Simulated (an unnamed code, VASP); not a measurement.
AlAs: VASP beside the unnamed code

```xyz
4
Lattice="3.7849 0.0000 0.0000 -1.8925 3.2778 0.0000 0.0000 0.0000 5.9955" Properties=species:S:1:pos:R:3 pbc="T T T"
As    0.0168    2.2375    1.5610
As    1.8921    1.1001    4.4898
Al    0.0576    0.0043   -0.0497
Al    0.0425    0.0342    3.0055
```

Change from the starting cell: atoms moved at random, drawn with an rms of 0.05 Å.

Alike in both runs: task single point; functional PBE; k mesh 8 × 8 × 5; occupations fermi-dirac, width 0.05 eV; no spin polarisation.

|  | VASP | unnamed code |
| --- | --- | --- |
| version | VASP 6.6.1 | unnamed code |
| potentials or method | VASP PAW PBE potentials, release 64 (As, Al) | unnamed-code PAW |
| plane-wave cutoff (eV) | 520 | 420 |
| valence electrons in the cell | 16 | 36 |

|  | VASP | unnamed code | unnamed code less VASP |
| --- | --- | --- | --- |
| gap on the k mesh at the Fermi level (eV) | none | none | - |
| pressure (GPa) | 0.3 | 0.1 | -0.21 |
| largest component of the traceless stress (GPa) | 0.43 | 0.44 | +0.006 |
| rms of the force components (eV/Å) | 0.237 | 0.236 | -0.0013 |

Atom by atom the forces differ by 0.002 eV/Å (rms over components). A gap of «none» marks a metal or a gap that the smearing closes. With one functional, cell and mesh, what is left measures potentials, basis and numerics. The two sets of potentials don't hold the same shells in valence.

Run times:

- unnamed code: 30 s of wall time on 2 threads of an Intel Xeon at 2.5 GHz (Skylake/Cascade Lake), started by `dft run input.yaml --threads 2 --pin off --max-ram 5120MiB --backend cpu --events-out ev --progress --plain --runs-dir out`.

Each time is that of a single run on a host shared with other jobs, which can slow it. A run may also have computed things that aren't shown. The unnamed code was a development build. These times show the scale of the cost.
